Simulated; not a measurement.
# Mg₃C₂O₇: ¹⁷O NMR of the central transition

Cell: a computed structure from the Materials Project (it need not be an observed phase), atoms as given.

```cif
data_Mg3C2O7
_symmetry_space_group_name_H-M 'I-42m'
_symmetry_Int_Tables_number 121
_cell_length_a 8.9252
_cell_length_b 8.9252
_cell_length_c 8.1444
_cell_angle_alpha 90.000
_cell_angle_beta 90.000
_cell_angle_gamma 90.000
loop_
_atom_site_label
_atom_site_type_symbol
_atom_site_symmetry_multiplicity
_atom_site_Wyckoff_symbol
_atom_site_fract_x
_atom_site_fract_y
_atom_site_fract_z
Mg1 Mg 8 g 0.0000 0.2827 0.5000
Mg3 Mg 4 d 0.5000 0.0000 0.2500
C C 8 i 0.2391 0.2391 0.2196
O11 O 16 j 0.2918 0.1142 0.2738
O13 O 8 i 0.3136 0.3136 0.1060
O23 O 4 c 0.0000 0.5000 0.0000
```

One atom of each set is listed; the run and its k-mesh use a cell of 24 atoms with edges of 7.51, 7.51, 7.51 Å.

Method: Kohn–Sham DFT, PBE, plane waves and PAW, scalar-relativistic, 420 eV cutoff, Γ-centred 4×4×4 k-points, Fermi–Dirac smearing 0.02 eV.

¹⁷O has I = 5/2 and Q = -25.58 mb (Pyykkö 2018); at 11.7 T its Larmor frequency is ν₀ = 67.6 MHz. Only the quadrupole interaction is simulated: positions count from each site's isotropic chemical shift, and shift anisotropy, dipolar and J coupling are left out, though they dominate static lines narrower than about 10 kHz.

Problem. What does the ¹⁷O spectrum (static powder) show for each site?

Solution. 

| site | first shell | C_Q (MHz) | η | P_Q (MHz) | δ_QIS (ppm) | breadth (kHz) |
| --- | --- | --- | --- | --- | --- | --- |
| O11 | 1 C at 1.29 Å, 2 Mg at 2.11–2.13 Å; also 1 Mg at 3.04 Å | -7.91 | 0.65 | 8.44 | -93.7 | 45.9 |
| O13 | 1 C at 1.32 Å, 2 Mg at 2.06 Å | -8.25 | 0.36 | 8.43 | -93.5 | 41.7 |
| O23 | 4 Mg at 1.94–2.04 Å | 2.12 | 0.05 | 2.12 | -5.92 | 2.17 |

δ_QIS = −(ν_Q²/30ν₀²)[I(I+1) − 3/4](1 + η²/3) × 10⁶ ppm with ν_Q = 3|C_Q|/[2I(2I−1)]; it falls as 1/B₀² in ppm, and the breadth as 1/B₀ in kHz.

At O11 and O13 V_zz points along its shortest bond, to C (within 2°) in each case.

The largest force is 0.3 eV/Å, so the atoms aren't at the calculated equilibrium and relaxing them would move these values.

Cost: the run behind this (24 atoms in its input) took 49 s on one thread of Intel Xeon Platinum 8488C (Sapphire Rapids). Launch command: `dft run input.yaml --threads 1 --pin off --max-ram 2560MiB --backend cpu --events-out ev --progress --plain --runs-dir out`. The host was shared, so the time is rough. The program was a development build.
